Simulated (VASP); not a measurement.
Crystal: EuMg2Bi2.

```xyz
5
Lattice="4.7716 0.0000 0.0000 -2.3858 4.1323 0.0000 0.0000 0.0000 7.8365" Properties=species:S:1:pos:R:3 pbc="T T T"
Bi    0.0000    2.7549    5.8780
Bi    2.3858    1.3774    1.9585
Eu    0.0000    0.0000    0.0000
Mg    0.0000    2.7549    2.9183
Mg    2.3858    1.3774    4.9182
```

Base run:

* Program: VASP 6.6.1
* Functional: r2SCAN
* Potentials or basis: VASP PAW PBE potentials, release 64 (Bi_d, Eu, Mg)
* Cutoff: 520 eV
* k mesh: 5 × 5 × 3
* Occupations: tetrahedron
* Spin: collinear spin, ferromagnetic start
* Starting moments: [0.0, 0.0, 7.0, 0.0, 0.0] μB
* Hubbard terms: Eu f U = 2 eV

Its results: band gap on the k mesh 0.51 eV, indirect (least direct gap 0.57 eV); pressure 0.5 GPa; net moment 7.00 μB per cell; site moments Bi -0.03; Eu +6.63; Mg -0.01 μB; largest force 0.020 eV/Å.

**Question.** After a change of settings the same cell gave: band gap on the k mesh 0.82 eV, indirect (least direct gap 0.87 eV); pressure 0.8 GPa; net moment 7.00 μB per cell; site moments Bi -0.03; Eu +6.67; Mg -0.01 μB; largest force 0.054 eV/Å. Which change was it?
A. hubbard terms from Eu f U = 2 eV to Eu f U = 3 eV
B. hubbard terms from Eu f U = 2 eV to none
C. hubbard terms from Eu f U = 2 eV to Eu f U = 5 eV

**Answer.** C.

Caveats: the PAW data sets were made with another functional, which shifts forces and pressure a little; spin-orbit coupling is left out, which as a rule narrows the gap of such compounds by several tenths of an eV; an odd mesh through Γ misses points on the zone boundary, where band edges often lie.

Run times: 7 timed runs behind this (inputs of 5 atoms) took 6.5 to 9.1 min of wall time each (median 7.1 min), on one MPI rank of AMD EPYC 9R45 (Zen 5). Launch command: `mpirun -np 1 vasp_std > vasp.out`. The hosts were shared with other jobs, which can slow a run.
